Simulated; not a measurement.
Several faces are cut from this relaxed crystal of TaAs$_{2}$:

```
CELL_PARAMETERS angstrom
4.71793 -1.70953 0.00592
4.71793 1.70953 0.00592
-3.89428 0.00000 6.80403
ATOMIC_POSITIONS crystal
As 0.14044 0.14044 0.52755
As 0.85956 0.85956 0.47245
As 0.59455 0.59455 0.89266
As 0.40545 0.40545 0.10734
Ta 0.84300 0.84300 0.80451
Ta 0.15700 0.15700 0.19549
```

Miller indices refer to the conventional cell, a = 9.436 Å, b = 3.419 Å, c = 7.840 Å, α = 90.00°, β = 119.71°, γ = 90.00°.

These are results of an electronic-structure code, DFT PBE, scalar-relativistic, plane waves, PAW, not measurements. Cutoff 420 eV, Γ-centred meshes, Gaussian smearing of 0.10 eV, no spin polarisation.

All atoms of each slab relax at the bulk's in-plane cell, with a dipole correction; γ is the mean of a slab's two faces. Bonds are neighbours within 10 % of the shortest distances in the bulk.

(1) Order these faces by relaxed surface energy, lowest first.
A. (111), ending in TaAs (12 planes)
B. (001), ending in As (12 planes)

(2) What are the details?

(3) Which shape does a crystal take in vacuum at zero temperature, if only these faces and their equivalents are allowed (Wulff construction)?

Faces whose slabs rebuild by over 0.8 Å, distort in their middle or lose their symmetry through the k mesh, and polar cuts of insulators, are left out. Of the terminations computed for a plane the cheapest is shown.

The slabs are thin, so differences under about 0.05 J/m² or 0.1 eV aren't settled, and faces are 1×1 cells, without the reconstructions that some real ones have. Spin-orbit coupling is left out, which matters for the bands of heavy elements.

## Answers

(1) A (1.28 J/m²), B (1.53 J/m²).

(2) 
```
                 face  planes  thickness (Å)  area (Å²)  cut bonds per Å²  γ as cut (J/m²)  γ relaxed (J/m²)
  (001), ending in As      12           13.2      16.13             0.186             1.69              1.53
(111), ending in TaAs      12            8.9      41.06             0.146             1.49              1.28
```

(3) Shares of the surface area: (001) 30 %, (111) 70 %. Faces that weren't computed or are left out here could take a part.

The order follows the density of bonds that each cut crosses: the fewer, the cheaper the face.

Wall times, where recorded: PBE single point (4 runs, 6 to 24 atoms), 12 s to 2.3 min each; PBE cell relaxation (2 runs, 6 atoms), 79 s to 1.9 min each; PBE relaxation (2 runs, 12 to 24 atoms), 10 to 19 min each. They ran on 4 to 8 threads of Arm Neoverse V1 or Arm Neoverse V2. Launch command of the longest: `dft run input.yaml --threads 8 --pin off --max-ram 15360MiB --backend cpu --events-out ev --progress --plain --runs-dir out`. This isn't a like-for-like benchmark. The hosts were shared, so the times are rough. The program was a development build.
